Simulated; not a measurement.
Runs of the program on CeO2. Symmetry: Fm-3m, No. 225, cubic system. The conventional cell has a = 5.407 Å, b = 5.407 Å, c = 5.407 Å, α = 90.00°, β = 90.00°, γ = 90.00°. Ce (site symmetry m-3m) has 8 O at 2.34 Å as nearest neighbours. O (site symmetry -43m) has 4 Ce at 2.34 Å as nearest neighbours.

```tsv
level	potentials or basis	spin	cutoff (eV)	V0 of scaled cells (Å³/atom)	B0 (GPa)
revPBE+D3(BJ)	built-in PAW	collinear, ferromagnetic start	420	13.37	177
PBE	JTH PAW	collinear, ferromagnetic start	1380	13.82	(b)
LDA	built-in PAW	collinear, ferromagnetic start	420	12.82	206
PBEsol	built-in PAW	collinear, ferromagnetic start	420	13.11	192
PBE	built-in PAW	collinear, ferromagnetic start	420	13.60	174
r2SCAN	built-in PAW	collinear, ferromagnetic start	500	(a)	191
PBE	built-in PAW soft_1	collinear, ferromagnetic start	420	13.60	174
LDA	built-in PAW	non-collinear, ferromagnetic start, SOC	420	12.82	207
```

Alike in all rows: task equation of state; cell as given; k mesh 9 × 9 × 9; smearing fermi-dirac 0.05 eV.

**Question.** Estimate the missing entries.

**Answer.** (a) 13.40; (b) 173.

Caveats: without U or exact exchange the f levels are misplaced, which can shift volumes; the PAW data sets come from PBE, with cores solved anew for the run's functional, which leaves a small shift of forces and pressure (some runs); the potentials were made for another functional, which shifts forces and pressure (some runs); the magnetic or orbital state may not be the lowest (some runs).

Not every run made on this cell is shown here.

Timing: 8 timed runs behind this (inputs of 3 atoms) took 8.8 s to 3 min of wall time each (median 34 s), on 1 to 2 threads of various AMD EPYC, Arm Neoverse and Intel Xeon processors. Of these: PBEsol equation of state, 8.8 s on 2 threads; LDA equation of state with spin-orbit coupling, 3 min on 2 threads. Each time covers all that its run computed. The hosts were shared, so the times are rough. The program was a development build.
